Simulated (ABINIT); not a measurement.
The system is TiPd.

```
CELL_PARAMETERS angstrom
3.18000 0.00000 0.00000
0.00000 3.18000 0.00000
0.00000 0.00000 3.18000
ATOMIC_POSITIONS crystal
Pd 0.00000 0.00000 0.00000
Ti 0.50000 0.50000 0.50000
```

Base run:

| Item | Value |
| --- | --- |
| Program | ABINIT 10.8.3 (patched build) |
| Functional | r2SCAN |
| Potentials or basis | JTH PAW PBE v2.0 |
| Cutoff | 762 eV |
| k mesh | 10 × 10 × 10 |
| Occupations | fermi-dirac, width 0.05 eV |
| Spin | no spin polarisation |

Its results: band gap on the k mesh none (metal or under the smearing width); pressure -1.4 GPa.

The run is repeated on the same cell with these changes: k mesh from 10 × 10 × 10 to 5 × 5 × 5. What comes out?

Band gap on the k mesh none (metal or under the smearing width); pressure -0.2 GPa.

Caveats: some runs use coarse meshes; the PAW data sets were made with another functional, which shifts forces and pressure a little.

Of two timed runs behind this (r2SCAN single point; inputs of 2 atoms), the shorter took 2.6 min of wall time and the longer 8.7 min, on one thread of Arm Neoverse N1. Launch command: `abinit run.abi > log 2>&1`. The hosts were shared, so the times are rough.
